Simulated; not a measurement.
## AlIr under changes of volume

One of the cells (13.427 Å³/atom); the others are scaled copies at fixed shape and fractional positions:

```
CELL_PARAMETERS angstrom
2.99455 0.00000 0.00000
0.00000 2.99455 0.00000
0.00000 0.00000 2.99455
ATOMIC_POSITIONS crystal
Ir 0.50000 0.50000 0.50000
Al 0.00000 0.00000 0.00000
```

The cell comes from a database or a generator and needn't be the stable form of this composition.

| Property | Result |
| --- | --- |
| Program | unnamed code |
| Functional | r2SCAN |
| Potentials or basis | all-electron LAPW, scalar-relativistic |
| Cutoff | 247 eV (chosen from the basis error) |
| Basis error allowed | 0.001 eV/atom |
| k mesh | 9 × 9 × 9 |
| Occupations | fermi-dirac, width 0.05 eV |
| Spin | no spin polarisation |

| volume (Å³/atom) | energy over the lowest point (meV/atom) | pressure (GPa) |
| --- | --- | --- |
| 12.621 | ? | ? |
| 12.890 | 16.37 | 10.7 |
| 13.158 | 3.52 | 4.8 |
| 13.427 | 0.00 | -0.4 |
| 13.695 | 4.84 | -5.1 |
| 13.964 | 17.13 | -9.3 |
| 14.232 | 36.10 | -13.1 |

Q: What does the run at 12.621 Å³/atom give?

A: Energy over the lowest point 39.63 meV/atom; pressure 17.2 GPa.

Worked out: A Birch-Murnaghan fit of order 3 (a polynomial in V^(-2/3)) to the other rows has its minimum at 13.40 Å³/atom with B0 = V·E''(V) = 251 GPa and B' = 4.6. It gives 39.73 meV/atom at 12.621 Å³/atom, against the run's 39.63, and -dE/dV = 17.3 GPa, against 17.2.

Energies are extrapolated to zero smearing.

Time and hardware: 7 timed runs behind this (r2SCAN single point; inputs of 2 atoms) took 12 to 13 s of wall time each (median 13 s), on one thread of Arm Neoverse V1. Launch command: `dft run input.yaml --threads 1 --pin off --max-ram 3072MiB --backend cpu --events-out ev --progress --plain --runs-dir out`. The hosts were shared, and the program was a development build.
